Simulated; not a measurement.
Crystal: Cu3SbS4.

```xyz
8
Lattice="-2.6955 2.6955 5.3816 2.6955 -2.6955 5.3816 2.6955 2.6955 -5.3816" Properties=species:S:1:pos:R:3 pbc="T T T"
Sb    0.0000    0.0000    0.0000
Cu    0.0000    0.0000    5.3816
Cu    0.0000    2.6955    2.6908
Cu    2.6955    0.0000    2.6908
S    -1.3250    1.3250    6.7693
S     1.3706    1.3706   -1.3876
S     1.3250   -1.3250    6.7693
S     1.3250    1.3250    3.9940
```

Base run:

* Program: an electronic-structure code
* Functional: PBE
* Potentials or basis: built-in PAW
* Cutoff: 420 eV (not typed: the program's choice for these potentials)
* k mesh: 5 × 5 × 5
* Occupations: fermi-dirac, width 0.05 eV
* Spin: no spin polarisation
* Hubbard terms: Cu d U = 5 eV

Its results: band gap on the k mesh 0.31 eV, direct; pressure 2.9 GPa; largest force 0.255 eV/Å.

Problem. The run is repeated on the same cell with these changes: hubbard terms from Cu d U = 5 eV to Cu d U = 6 eV. What comes out?

Solution. Band gap on the k mesh 0.39 eV, direct; pressure 3.1 GPa; largest force 0.174 eV/Å.

Caveats: odd divisions of the mesh miss points on the zone boundary, where band edges often lie, so the gap on the mesh can be too wide; spin-orbit coupling is left out, which moves the levels of the heavy elements.

A k mesh can miss the band edges.

Two timed runs behind this (PBE+U single point; inputs of 8 atoms) took 7.2 s of wall time each, on 4 threads of Arm Neoverse V2. Launch command: `dft run input.yaml --threads 4 --pin off --max-ram 11264MiB --backend cpu --events-out ev --progress --plain --runs-dir out`. The hosts were shared, so the times are rough. The program was a development build.
